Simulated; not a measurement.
The system is CdO2.

```
CELL_PARAMETERS angstrom
3.47623 0.00000 0.00000
-1.73811 3.01050 0.00000
0.00000 0.00000 4.14808
ATOMIC_POSITIONS crystal
Cd 0.00000 0.00000 0.00000
O 0.33333 0.66667 0.24422
O 0.66667 0.33333 0.75578
```

The cell comes from a database or a generator and needn't be the stable form of this composition.

| Property | Result |
| --- | --- |
| Program | unnamed code |
| Task | single point |
| Functional | PBE |
| Potentials or basis | all-electron LAPW, scalar-relativistic |
| Cutoff | 336 eV (chosen from the basis error) |
| Basis error allowed | 0.001 eV/atom |
| k mesh | 9 × 9 × 7 |
| Occupations | fermi-dirac, width 0.05 eV |
| Spin | no spin polarisation |

On this cell: pressure -5.4 GPa; largest force 0.085 eV/Å; band gap on the k mesh none (metal or under the smearing width).

The same run follows on a disturbed copy (atoms moved at random, drawn with an rms of 0.05 Å):

```xyz
3
Lattice="3.4762 0.0000 0.0000 -1.7381 3.0105 0.0000 0.0000 0.0000 4.1481" Properties=species:S:1:pos:R:3 pbc="T T T"
Cd   -0.0273    0.0142   -0.0313
O     0.0303    2.0029    1.0076
O     1.7709    1.0285    3.0783
```

What changes?

The energy (extrapolated to zero smearing) moves by +7.2 meV/atom; pressure -6.1 GPa; largest force 0.518 eV/Å; band gap on the k mesh none (metal or under the smearing width).

Forces in eV/Å, atoms in the order of the input:
```
Cd   0.517 -0.037  0.002
O   -0.256  0.007 -0.174
O   -0.261  0.030  0.171
```

Stress tensor (GPa, compression positive):
```
-5.87  0.01  0.02
 0.01 -6.15  0.00
 0.02  0.00 -6.27
```

Time and hardware: of two timed runs behind this (PBE single point; inputs of 3 atoms), the shorter took 16 s of wall time and the longer 1.8 min, on 2 threads of Arm Neoverse V2. Launch command: `dft run input.yaml --threads 2 --pin off --max-ram 6144MiB --backend cpu --events-out ev --progress --plain --runs-dir out`. The hosts were shared with other jobs. The program was a development build.
